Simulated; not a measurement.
Wanted: the native input for a run.

```
Task                    : projected density of states
Functional              : PBE
Dispersion              : D3(BJ)
Potentials or basis     : all-electron LAPW, scalar-relativistic
Cutoff                  : 384 eV (chosen from the basis error)
Basis error allowed     : 0.001 eV/atom
k mesh                  : 7 × 7 × 7
Occupations             : gaussian, width 0.05 eV
Spin                    : collinear spin, ferromagnetic start
Starting moments        : [0.5, 0.0, 0.0, 0.0] μB
Search for lower states : off
```

Crystal: ScF3.

```
Sc F
1.0
     4.01221    0.00000    0.00000
    -0.07954    4.01506    0.00000
    -0.12351   -0.05206    4.01008
Sc F
1 3
Direct
  0.00000 0.00000 0.00000
  0.00000 0.00000 0.50000
  0.00000 0.50000 0.00000
  0.50000 0.00000 0.00000
```

The cell isn't the ideal one: cell strained at random at fixed volume.

One way to write it, as run:

input.yaml

```yaml
crystal:
  lattice: { a: 4.0122132582, b: 4.015846307, c: 4.0123189875, alpha: 90.708347961, beta: 91.7639754479, gamma: 91.1348930816 }
  atoms:
    - { symbol: Sc, position: [0.0, 0.0, 0.0], spin: 0.5 }
    - { symbol: F, position: [0.0, 0.0, 0.5] }
    - { symbol: F, position: [0.0, 0.5, 0.0] }
    - { symbol: F, position: [0.5, 0.0, 0.0] }
kpoints:
  mp_grid: { grid: [7, 7, 7] }
  band_path:
    path: [[0.0, 0.5, 0.0], [0.0, 0.0, 0.0], [0.0, 0.0, -0.5]]
    npoints: 12
scf:
  occupations: { method: gaussian, width: 0.05 }
  lower_state_search: "off"
hamiltonian:
  xc: pbe
  dispersion: d3bj
  pseudopotentials: { kind: all_electron, lapw: { basis_error: 0.001 } }
magnetization:
  spin_polarized: true
output:
  forces: true
  stress: true
  eigenvalues: true
  fatbands: false
  dos: { projected: true, de: 0.2, e_range: [-10, 8] }
  populations: true
```

Potentials or basis: all-electron LAPW, scalar-relativistic.

Launch:

```sh
$ dft run input.yaml --threads 2 --pin off --max-ram 6144MiB --backend cpu --events-out ev --progress --plain --runs-dir out
```

Results of the run:

```json
{
  "Pressure": "2.6 GPa",
  "Band gap on the k mesh": "6.35 eV, indirect (least direct gap 6.79 eV)",
  "Band gap along the path": "6.78 eV, indirect (least direct gap 6.79 eV)",
  "Net moment": "0.00 μB per cell",
  "Absolute moment": "0.00 μB per cell",
  "Loewdin charges": "Sc +1.47; F -0.47 e"
}
```

Caveat: the starting moments weren't kept.

Wall time 2.6 min on 2 threads of Arm Neoverse V1, on a shared host, peak memory 1.5 GiB.
